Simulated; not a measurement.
Computed with an electronic-structure code, DFT PBE, scalar-relativistic, plane waves, PAW. All cells share a 420 eV cutoff and Γ-centred k meshes spaced about 0.3 Å⁻¹ or finer (0.25 for metals, 2π included). Collinear spin in cells that started with moments and kept them past the coarse steps, no spin elsewhere.

Temperature and zero-point effects are left out. All come from trial cells, and lower structures may exist.

Question: These unrelaxed guesses for CoPdO2 are each relaxed within their symmetry. Order them by the energy at which they end, lowest first.
A.

```
CELL_PARAMETERS angstrom
1.40233 0.80963 5.16146
-1.40233 0.80963 5.16146
0.00000 -1.61927 5.16146
ATOMIC_POSITIONS crystal
Co 0.00000 0.00000 0.00000
Pd 0.50000 0.50000 0.50000
O 0.77382 0.77382 0.77382
O 0.22618 0.22618 0.22618
```

B.

```
CELL_PARAMETERS angstrom
3.12995 0.00000 0.00000
-1.56498 2.71062 0.00000
0.00000 0.00000 4.48814
ATOMIC_POSITIONS crystal
Co 0.00000 0.00000 0.00000
Pd 0.00000 0.00000 0.50000
O 0.66667 0.33333 0.23241
O 0.33333 0.66667 0.76759
```

Answer: A (ends in R-3m, layered alpha-NaFeO2 type, 0 meV/atom), B (ends in P-3m1, 16 meV/atom).

No Hubbard U is applied to the 3d shell of Co. Another magnetic order may lie lower. The R-3m cell has imaginary phonons, to 68i cm⁻¹ on its k mesh, which in a cell without a gap can be an artefact. Without a clear test, and held by symmetry: P-3m1. A cell as deposited in COD, relaxed alike (R-3m), lies 0.35 eV/atom below the lowest cell that the search refined. Some candidate types were left out of the draw beforehand, so a known form may be missing.

Time and hardware: 5 of the runs behind this (inputs of 4 atoms; 2 unconverged or failed) lasted 51 s to 5.1 min of wall time each (median 2 min), on one thread of Arm Neoverse V1. Launch command: `dft run input.yaml --threads 1 --pin off --max-ram 2560MiB --backend cpu --events-out ev --progress --plain --runs-dir out`. The hosts were shared, so the times are rough. The program was a development build.
